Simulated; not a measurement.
# LiAlO2: moving Al off its site

LiAlO2, R-3m, a = 2.793 Å, c = 14.117 Å (as given, not relaxed at this level: -4.2 GPa, forces to 0.03 eV/Å). The structure is a Materials Project entry; whether it is the stable form wasn't checked. The program: LDA, PAW, 420 eV, Γ-centred 9×9×9 mesh on 4 atoms, Gaussian smearing 0.05 eV; no spin polarisation.

```
CELL_PARAMETERS angstrom
1.39662 0.80634 4.70567
-1.39662 0.80634 4.70567
0.00000 -1.61267 4.70567
ATOMIC_POSITIONS crystal
Li 0.00000 0.00000 0.00000
Al 0.50000 0.50000 0.50000
O 0.23861 0.23861 0.23861
O 0.76139 0.76139 0.76139
```

Atom 2 (Al) moves by x along the unit vector (0.000, 1.000, 0.000), with its periodic images; all else is held. y is the free energy of the cell over the start, F the force along the path summed over the moved atoms. Symmetry makes y even in x.

```tsv
x (Å)	y (meV)	F (eV/Å)
-0.1000	58.54	1.18
-0.0500	14.53	0.58
0.0000	0.00	0.00
0.0125	0.91	-0.14
0.0250	3.63	-0.29
0.0375	?	?
0.0625	22.74	-0.73
0.0750	32.80	-0.88
0.0875	44.72	-1.03
```

Q: Fit y = c2 x² + c4 x⁴ to the energies of the other rows, give the force constant, and predict energy and force of the missing row.

A: Least squares on the rows shown. y = 5800.3 x² + 5366.0 x⁴. The force constant is 2 c2 = 11.6 eV/Å², for the cell as given, at -4.2 GPa (for all images moving together, not for a lone atom). The force −dy/dx at the missing row is -0.44 eV/Å (computed -0.44). At x = 0.0375 the fit asked for gives 8.17 meV. The run gave 8.17 meV, the same to the digits shown.

Timing: 8 of the runs behind this (LDA single point; inputs of 4 atoms) needed 2.2 to 8.4 s of wall time each (median 8 s), on one thread (processor not recorded). The program was a development build.
